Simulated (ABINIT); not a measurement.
# PbF2 (Fluorocronite) (Fm-3m) in ABINIT: further runs

One crystal, PbF2 (Fluorocronite), is run at these levels: LDA, PBE; tasks: single point, relaxation of cell and atoms.

All numbers are computed with ABINIT 10.8.3 (patched build); they aren't measurements. Logs are shortened: lines on timing, memory, paths and dates and some standing lists are left out, and cuts for length are marked. The log counts tension as positive stress, the text compression.

## 1. The structure

It takes space group Fm-3m (No. 225, cubic). The conventional cell has a = 5.927 Å, b = 5.927 Å, c = 5.927 Å, α = 90.00°, β = 90.00°, γ = 90.00°. Pb (site symmetry m-3m) has 8 F at 2.57 Å as nearest neighbours. Around F (site symmetry -43m) lie 4 Pb at 2.57 Å.

## 2. Single point, LDA (cell relaxed)

File run.abi:

```
# Pseudopotentials
pp_dirpath "./"
pseudos "Pb.upf, F.upf"

# Structure
acell 3*1.0
rprim
     0.0000000000     5.4913163306     5.4913163306
     5.4913163306     0.0000000000     5.4913163306
     5.4913163306     5.4913163306     0.0000000000
ntypat 2
znucl 82 9
natom 3
typat 1 2 2
xred
     0.0000000000     0.0000000000     0.0000000000
     0.7500000000     0.7500000000     0.7500000000
     0.2500000000     0.2500000000     0.2500000000
chkprim 0
chksymtnons 0
tolsym 1.0e-6

# Plane-wave basis
ecut 42.0

# k points
kptopt 1
ngkpt 6 6 6
nshiftk 1
shiftk 0.0 0.0 0.0

# Exchange and correlation
ixc 7

# Bands and occupations
nband 18
occopt 3
tsmear 0.00183747

# SCF cycle
nstep 100
tolvrs 1.0e-10

# Output
iomode 3
prtwf 0
prtden 0
prteig 0
prtebands 0
```

Potentials or basis: PseudoDojo NC SR LDA v0.4.1 standard.

Started as:

```console
$ mpirun --bind-to none -np 4 abinit run.abi > log 2>&1
```

run.abo:

```text
.Version 10.8.3 of ABINIT
 Symmetries : space group Fm -3 m (#225); Bravais cF (face-center cubic)
================================================================================
 Values of the parameters that define the memory need of the present run
     intxc =       0    ionmov =       0      iscf =       7    lmnmax =       6
     lnmax =       6     mgfft =      48  mpssoang =       3    mqgrid =    3001
     natom =       3  nloc_mem =       1    nspden =       1   nspinor =       1
    nsppol =       1      nsym =      48    n1xccc =    2501    ntypat =       2
    occopt =       3   xclevel =       1
       mpw =        4333          nfft =      110592          nkpt =          16
================================================================================
================================================================================

--------------------------------------------------------------------------------
------------- Echo of variables that govern the present computation ------------
--------------------------------------------------------------------------------
 -outvars: echo values of preprocessed input variables --------
            acell      1.0000000000E+00  1.0000000000E+00  1.0000000000E+00 Bohr
              amu      2.07200000E+02  1.89984032E+01
          chkprim           0
      chksymtnons           0
             ecut      4.20000000E+01 Hartree
              ixc           7
         kptrlatt        6    0    0      0    6    0      0    0    6
          kptrlen      4.65953642E+01
            natom           3
            nband          18
            ngfft          48      48      48
             nkpt          16
            nstep         100
             nsym          48
           ntypat           2
           occopt           3
           prtden           0
        prtebands           0
           prteig           0
            prtwf           0
            rprim      0.0000000000E+00  5.4913163306E+00  5.4913163306E+00
                       5.4913163306E+00  0.0000000000E+00  5.4913163306E+00
                       5.4913163306E+00  5.4913163306E+00  0.0000000000E+00
          spgroup         225
           tolsym      1.00000000E-06
           tolvrs      1.00000000E-10
           tsmear      1.83747000E-03 Hartree
            typat      1  2  2
           xangst      0.0000000000E+00  0.0000000000E+00  0.0000000000E+00
                       4.3588191871E+00  4.3588191871E+00  4.3588191871E+00
                       1.4529397290E+00  1.4529397290E+00  1.4529397290E+00
            xcart      0.0000000000E+00  0.0000000000E+00  0.0000000000E+00
                       8.2369744959E+00  8.2369744959E+00  8.2369744959E+00
                       2.7456581653E+00  2.7456581653E+00  2.7456581653E+00
             xred      0.0000000000E+00  0.0000000000E+00  0.0000000000E+00
                       7.5000000000E-01  7.5000000000E-01  7.5000000000E-01
                       2.5000000000E-01  2.5000000000E-01  2.5000000000E-01
            znucl       82.00000    9.00000

================================================================================

 chkinp: Checking input parameters for consistency.

================================================================================
== DATASET  1 ==================================================================

--- !DatasetInfo
iteration_state: {dtset: 1, }
dimensions: {natom: 3, nkpt: 16, mband: 18, nsppol: 1, nspinor: 1, nspden: 1, mpw: 4333, }
cutoff_energies: {ecut:  42.0, pawecutdg:  -1.0, }
electrons: {nelect:   2.80000000E+01, charge:   0.00000000E+00, occopt:   3.00000000E+00, tsmear:   1.83747000E-03, }
meta: {optdriver: 0, ionmov: 0, optcell: 0, iscf: 7, paral_kgb: 0, }
...

 Exchange-correlation functional for the present dataset will be:
  LDA: Perdew-Wang 92 LSD fit to Ceperley-Alder data - ixc=7
  J.P.Perdew and Y.Wang, PRB 45, 13244 (1992)

 Real(R)+Recip(G) space primitive vectors, cartesian coordinates (Bohr,Bohr^-1):
 R(1)=  0.0000000  5.4913163  5.4913163  G(1)= -0.0910528  0.0910528  0.0910528
 R(2)=  5.4913163  0.0000000  5.4913163  G(2)=  0.0910528 -0.0910528  0.0910528
 R(3)=  5.4913163  5.4913163  0.0000000  G(3)=  0.0910528  0.0910528 -0.0910528
 Unit cell volume ucvol=  3.3117640E+02 bohr^3
 Angles (23,13,12)=  6.00000000E+01  6.00000000E+01  6.00000000E+01 degrees

 getcut: wavevector=  0.0000  0.0000  0.0000  ngfft=  48  48  48
         ecut(hartree)=     42.000   => boxcut(ratio)=   2.11865

--- Pseudopotential description ------------------------------------------------
- pspini: atom type   1  psp file is ./Pb.upf
12 -1012 2 -1 1638                            pspcod,pspxc,lmax,lloc,mmax
     nproj     2     2     2

- pspini: atom type   2  psp file is ./F.upf
12 -1012 2 -1 824                             pspcod,pspxc,lmax,lloc,mmax
     nproj     2     2     1

   1.51292316E+03                                ecore*ucvol(ha*bohr**3)
--------------------------------------------------------------------------------

================================================================================

--- !BeginCycle
iteration_state: {dtset: 1, }
solver: {iscf: 7, nstep: 100, nline: 4, wfoptalg: 0, }
tolerances: {tolvrs: 1.00E-10, }
...

     iter   Etot(hartree)      deltaE(h)  residm     vres2
 ETOT  1  -119.19372625125    -1.192E+02 1.723E-01 6.457E+02
 ETOT  2  -119.31346332509    -1.197E-01 2.271E-02 7.661E+02
 ETOT  3  -119.49634094210    -1.829E-01 2.813E-03 2.605E+01
 ETOT  4  -119.50045703030    -4.116E-03 2.615E-03 3.756E-01
 ETOT  5  -119.50053568189    -7.865E-05 4.871E-05 2.431E-02
 ETOT  6  -119.50053945914    -3.777E-06 8.144E-05 7.101E-04
 ETOT  7  -119.50053950491    -4.576E-08 1.982E-06 1.672E-05
 ETOT  8  -119.50053950760    -2.694E-09 2.517E-06 4.400E-06
 ETOT  9  -119.50053950797    -3.730E-10 2.244E-07 1.176E-08
 ETOT 10  -119.50053950798    -4.263E-12 8.537E-08 2.429E-11

 At SCF step   10       vres2   =  2.43E-11 < tolvrs=  1.00E-10 =>converged.

 Cartesian components of stress tensor (hartree/bohr^3)
  sigma(1 1)=  4.98054133E-07  sigma(3 2)=  0.00000000E+00
  sigma(2 2)=  4.98054133E-07  sigma(3 1)=  0.00000000E+00
  sigma(3 3)=  4.98054133E-07  sigma(2 1)=  0.00000000E+00

--- !ResultsGS
iteration_state: {dtset: 1, }
comment   : Summary of ground state results
lattice_vectors:
- [  0.0000000,   5.4913163,   5.4913163, ]
- [  5.4913163,   0.0000000,   5.4913163, ]
- [  5.4913163,   5.4913163,   0.0000000, ]
lattice_lengths: [   7.76589,    7.76589,    7.76589, ]
lattice_angles: [ 60.000,  60.000,  60.000, ] # degrees, (23, 13, 12)
lattice_volume:   3.3117640E+02
convergence: {deltae: -4.263E-12, res2:  2.429E-11, residm:  8.537E-08, diffor: null, }
etotal    :  -1.19500540E+02
entropy   :   0.00000000E+00
fermie    :   1.57431907E-01
cartesian_stress_tensor: # hartree/bohr^3
- [  4.98054133E-07,   0.00000000E+00,   0.00000000E+00, ]
- [  0.00000000E+00,   4.98054133E-07,   0.00000000E+00, ]
- [  0.00000000E+00,   0.00000000E+00,   4.98054133E-07, ]
pressure_GPa:  -1.4653E-02
xred      :
- [  0.0000E+00,   0.0000E+00,   0.0000E+00, Pb]
- [  7.5000E-01,   7.5000E-01,   7.5000E-01,  F]
- [  2.5000E-01,   2.5000E-01,   2.5000E-01,  F]
cartesian_forces: # hartree/bohr
- [ -0.00000000E+00,  -0.00000000E+00,  -0.00000000E+00, ]
- [ -0.00000000E+00,  -0.00000000E+00,  -0.00000000E+00, ]
- [ -0.00000000E+00,  -0.00000000E+00,  -0.00000000E+00, ]
force_length_stats: {min:   0.00000000E+00, max:   0.00000000E+00, mean:   0.00000000E+00, }
...

 Integrated electronic density in atomic spheres:
 ------------------------------------------------
 Atom  Sphere_radius  Integrated_density
    1        2.00000         10.02311271
    2        2.00000          6.98367970
    3        2.00000          6.98367970
================================================================================

 ----iterations are completed or convergence reached----

 Mean square residual over all n,k,spin=   38.447E-11; max=  85.372E-09
 reduced coordinates (array xred) for    3 atoms
       0.000000000000      0.000000000000      0.000000000000
       0.750000000000      0.750000000000      0.750000000000
       0.250000000000      0.250000000000      0.250000000000
 rms dE/dt=  0.0000E+00; max dE/dt=  0.0000E+00; dE/dt below (all hartree)
    1       0.000000000000      0.000000000000      0.000000000000
    2       0.000000000000      0.000000000000      0.000000000000
    3       0.000000000000      0.000000000000      0.000000000000

 cartesian coordinates (angstrom) at end:
    1      0.00000000000000     0.00000000000000     0.00000000000000
    2      4.35881918706243     4.35881918706243     4.35881918706243
    3      1.45293972902081     1.45293972902081     1.45293972902081

 cartesian forces (hartree/bohr) at end:
    1     -0.00000000000000    -0.00000000000000    -0.00000000000000
    2     -0.00000000000000    -0.00000000000000    -0.00000000000000
    3     -0.00000000000000    -0.00000000000000    -0.00000000000000
 frms,max,avg= 0.0000000E+00 0.0000000E+00   0.000E+00  0.000E+00  0.000E+00 h/b

 cartesian forces (eV/Angstrom) at end:
    1     -0.00000000000000    -0.00000000000000    -0.00000000000000
    2     -0.00000000000000    -0.00000000000000    -0.00000000000000
    3     -0.00000000000000    -0.00000000000000    -0.00000000000000
 frms,max,avg= 0.0000000E+00 0.0000000E+00   0.000E+00  0.000E+00  0.000E+00 e/A
 length scales=  1.000000000000  1.000000000000  1.000000000000 bohr
              =  0.529177210544  0.529177210544  0.529177210544 angstroms
 Fermi (or HOMO) energy (hartree) =   0.15743   Average Vxc (hartree)=  -0.38984
 Eigenvalues (hartree) for nkpt=  16  k points:
 kpt#   1, nband= 18, wtk=  0.00463, kpt=  0.0000  0.0000  0.0000 (reduced coord)
  -0.72831   -0.69919   -0.47703   -0.47703   -0.47703   -0.47315   -0.47315   -0.12541
  -0.05611   -0.05611   -0.05611   -0.03741   -0.03741   -0.03741    0.29313    0.29313
   0.29313    0.43148
      occupation numbers for kpt#   1
   2.00000    2.00000    2.00000    2.00000    2.00000    2.00000    2.00000    2.00000
   2.00000    2.00000    2.00000    2.00000    2.00000    2.00000    0.00000    0.00000
   0.00000    0.00000
 prteigrs : prtvol=0 or 1, do not print more k-points.

--- !EnergyTerms
iteration_state     : {dtset: 1, }
comment             : Components of total free energy in Hartree
kinetic             :  6.68242121635657E+01
hartree             :  2.81733932951477E+01
xc                  : -3.05582097518285E+01
Ewald energy        : -8.05408970385336E+01
psp_core            :  4.56833022500302E+00
local_psp           : -8.82676633928667E+01
non_local_psp       : -1.96997050084665E+01
internal            : -1.19500539507979E+02
'-kT*entropy'       : -5.59918342725970E-15
total_energy        : -1.19500539507979E+02
total_energy_eV     : -3.25177533715473E+03
band_energy         : -8.43879640203690E+00
...

 Cartesian components of stress tensor (hartree/bohr^3)
  sigma(1 1)=  4.98054133E-07  sigma(3 2)=  0.00000000E+00
  sigma(2 2)=  4.98054133E-07  sigma(3 1)=  0.00000000E+00
  sigma(3 3)=  4.98054133E-07  sigma(2 1)=  0.00000000E+00

-Cartesian components of stress tensor (GPa)         [Pressure= -1.4653E-02 GPa]
- sigma(1 1)=  1.46532585E-02  sigma(3 2)=  0.00000000E+00
- sigma(2 2)=  1.46532585E-02  sigma(3 1)=  0.00000000E+00
- sigma(3 3)=  1.46532585E-02  sigma(2 1)=  0.00000000E+00

== END DATASET(S) ==============================================================
================================================================================

 -outvars: echo values of variables after computation  --------
            acell      1.0000000000E+00  1.0000000000E+00  1.0000000000E+00 Bohr
           etotal     -1.1950053951E+02
            fcart     -0.0000000000E+00 -0.0000000000E+00 -0.0000000000E+00
                      -0.0000000000E+00 -0.0000000000E+00 -0.0000000000E+00
                      -0.0000000000E+00 -0.0000000000E+00 -0.0000000000E+00
            rprim      0.0000000000E+00  5.4913163306E+00  5.4913163306E+00
                       5.4913163306E+00  0.0000000000E+00  5.4913163306E+00
                       5.4913163306E+00  5.4913163306E+00  0.0000000000E+00
           strten      4.9805413274E-07  4.9805413274E-07  4.9805413274E-07
                       0.0000000000E+00  0.0000000000E+00  0.0000000000E+00
           xangst      0.0000000000E+00  0.0000000000E+00  0.0000000000E+00
                       4.3588191871E+00  4.3588191871E+00  4.3588191871E+00
                       1.4529397290E+00  1.4529397290E+00  1.4529397290E+00
             xred      0.0000000000E+00  0.0000000000E+00  0.0000000000E+00
                       7.5000000000E-01  7.5000000000E-01  7.5000000000E-01
                       2.5000000000E-01  2.5000000000E-01  2.5000000000E-01
 Calculation completed.
```

Wall time 10 s (4 MPI ranks of Arm Neoverse V2, shared host); peak memory 0.32 GiB.

Results:

```
Free energy                                           : -3251.7753 eV
Pressure                                              : 0.0 GPa
Band gap on the k mesh                                : 4.28 eV, indirect (least direct gap 4.42 eV)
Valence electrons inside the program's atomic spheres : Pb 10.02; F 6.98
```

Caveat: spin-orbit coupling is left out, which as a rule narrows the gap of such compounds by several tenths of an eV.

(Continued in part 2 of 2.)
